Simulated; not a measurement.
# An inverse problem

Cell vectors (Å):

```
3.7213 0.0000 0.0000
0.0000 3.7213 0.0000
0.0000 0.0000 3.7213
```

```
atom       a       b       c
   X  0.0000  0.0000  0.0000
  Hg  0.5000  0.5000  0.5000
```

These are results of PBEsol, all-electron LAPW, scalar-relativistic, not measurements. k mesh 10×10×10, fine mesh 16×16×16, Fermi-Dirac smearing of 0.100 eV, lines of 0.25 eV, Drude damping 0.2 eV.

Independent-particle optical response of a crystal from Kohn-Sham bands on the fine mesh with a Drude term, no local fields or excitons; Cartesian axes as in the cell vectors.

```
Fine mesh              : 16, 16, 16
Line width             : 0.25 eV
Drude damping          : 0.2 eV
Further gaussian width : 0.3 eV
```

```
photon energy (eV)  dielectric imag xx
               0.8               43.27
               1.6                 9.7
               2.4                7.36
               3.2                4.46
                 4                4.35
               4.8                4.77
               5.6                3.06
               6.4                2.04
               7.2                2.78
                 8                2.17
               8.8                1.58
               9.6                 2.2
              10.4                1.15
              11.2                0.65
                12                0.41
              12.8                0.31
              13.6                0.27
              14.4                 0.4
              15.2                0.65
                16                0.48
              16.8                0.53
              17.6                0.66
              18.4                 0.5
              19.2                0.46
                20                0.59
              20.8                0.53
              21.6                0.48
              22.4                0.77
              23.2                1.12
                24                1.64
              24.8                2.09
```

Q: All X atoms are one element. Which one was computed?

A: Ca; the crystal is CaHg (Pm-3m, a database entry that needn't be its stable phase).

Known limits: filled d bands lie too high at this level, so their transitions start too early; these sums move with the mesh, by several per cent and more for small sheets; Fermi surface not resolved by the mesh; spectra summed at the mesh points alone; no spin-orbit coupling on heavy atoms.

The PBEsol band structure behind this (2 atoms in its input) took 96 s (wall time) on one thread of Intel Xeon Platinum 8488C (Sapphire Rapids), with a peak memory of 0.5 GiB. Command: `dft run input.yaml --threads 1 --pin off --max-ram 3072MiB --backend cpu --events-out ev --progress --plain --runs-dir out`. The host was shared, and the program was a development build.
